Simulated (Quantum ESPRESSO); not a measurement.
Runs of Quantum ESPRESSO 7.5 on TiNb. It takes space group Cmmm (No. 65, orthorhombic). The conventional cell has a = 3.282 Å, b = 4.636 Å, c = 4.646 Å, α = 90.00°, β = 90.00°, γ = 90.00°. Around Nb (site symmetry mmm) lie 4 Nb at 2.84 Å and 4 Ti at 2.84 Å. Ti (site symmetry mmm) has 4 Ti at 2.84 Å and 4 Nb at 2.84 Å as nearest neighbours. The cell comes from a database or a generator and needn't be the stable form of this composition.

```csv
task,level,potentials or basis,cell,k mesh,cutoff (eV),symmetry,SCF threshold,form of the LDA correlation,gap on the mesh (eV),pressure (GPa),V0 of scaled cells (Å³/atom),B0 (GPa)
equation of state,r2SCAN,SG15 PBE 1.2,as given,7 × 7 × 4,952,off,1e-08 Ry,-,-,-,17.59,(a)
single point,PBEsol,GBRV 1.5 PBEsol,as given,10 × 10 × 6,612,-,4e-10 Ry,-,none,-6.1,-,-
single point,PBEsol,GBRV 1.5 PBEsol,"atoms moved at random, drawn with an rms of 0.05 Å",10 × 10 × 6,612,-,4e-10 Ry,-,none,-6.1,-,-
equation of state,PBEsol,GBRV 1.5 PBEsol,as given,10 × 10 × 6,612,-,4e-10 Ry,-,-,-,16.91,145
```

Alike in all rows: no spin polarisation; smearing fermi-dirac 0.05 eV.

Question: Estimate the missing entries.

Answer: (a) 142.

Caveats: the cell was scaled at fixed shape and fractional positions, which overstates the stiffness of a crystal with free parameters, most of all of layers and chains (some runs); the potentials were made for another functional, which shifts forces and pressure (some runs).

A k mesh can miss the band edges, and the runs leave out spin-orbit coupling on Nb.

A gap of «none» marks a metal or a gap under the smearing width.

Wall time of the runs with 2 atoms in the input: PBEsol single point (2 runs), 32 to 70 s each; PBEsol equation of state, 3.6 min; r2SCAN equation of state, 14 min. They ran on 2 MPI ranks of Arm Neoverse V2. Launch command of the longest: `OMP_NUM_THREADS=1 mpirun -n 2 pw.x -nk 2 -in pw.in > pw.out`. Each time covers all that its run computed. The hosts were shared, so the times are rough.
